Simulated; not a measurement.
SrCd:

```
Cd Sr
1.0
     4.00300    0.00000    0.00000
     0.00000    4.00300    0.00000
     0.00000    0.00000    4.00300
Cd Sr
1 1
Cartesian
  0.0000 0.0000 0.0000
  2.0015 2.0015 2.0015
```

| Quantity | Value |
| --- | --- |
| Program | unnamed code |
| Task | relaxation of cell and atoms |
| Functional | LDA |
| Potentials or basis | built-in PAW |
| Cutoff | 420 eV (not typed: the program's choice for these potentials) |
| k mesh | 7 × 7 × 7 |
| Occupations | fermi-dirac, width 0.05 eV |
| Spin | no spin polarisation |

At the start: volume 32.07 Å³/atom.

Problem. Where does the relaxation end?

Solution. It ends after 5 steps and the volume is 30.00 Å³/atom (-6.5 %); space group Pm-3m (No. 221, to 0.05 Å).

The path:
| step | energy change (eV) | largest force (eV/Å) | volume (Å³) |
| --- | --- | --- | --- |
| 1 | 0.0000 | 0.0000 | 64.14 |
| 2 | -0.0234 | 0.0000 | 61.22 |
| 3 | -0.0259 | 0.0000 | 59.86 |
| 4 | -0.0259 | 0.0000 | 60.00 |
| 5 | -0.0256 | 0.0000 | 60.00 |

Final structure:
```
CELL_PARAMETERS angstrom
3.91486 0.00000 0.00000
0.00000 3.91486 0.00000
0.00000 0.00000 3.91486
ATOMIC_POSITIONS crystal
Cd 0.00000 0.00000 0.00000
Sr 0.50000 0.50000 0.50000
```

Caveat: the plane-wave basis is chosen anew once the cell has moved, so the energies of steps on either side of that aren't comparable; the PAW data sets come from PBE, with cores solved anew for the run's functional, which leaves a small shift of forces and pressure.

The LDA cell relaxation behind this (2 atoms in its input) took 3.8 s of wall time on 2 threads of Arm Neoverse V2, with a peak memory of 0.31 GiB. Launch command: `dft run input.yaml --threads 2 --pin off --max-ram 5632MiB --backend cpu --events-out ev --progress --plain --runs-dir out`. The host was shared with other jobs. The program was a development build.
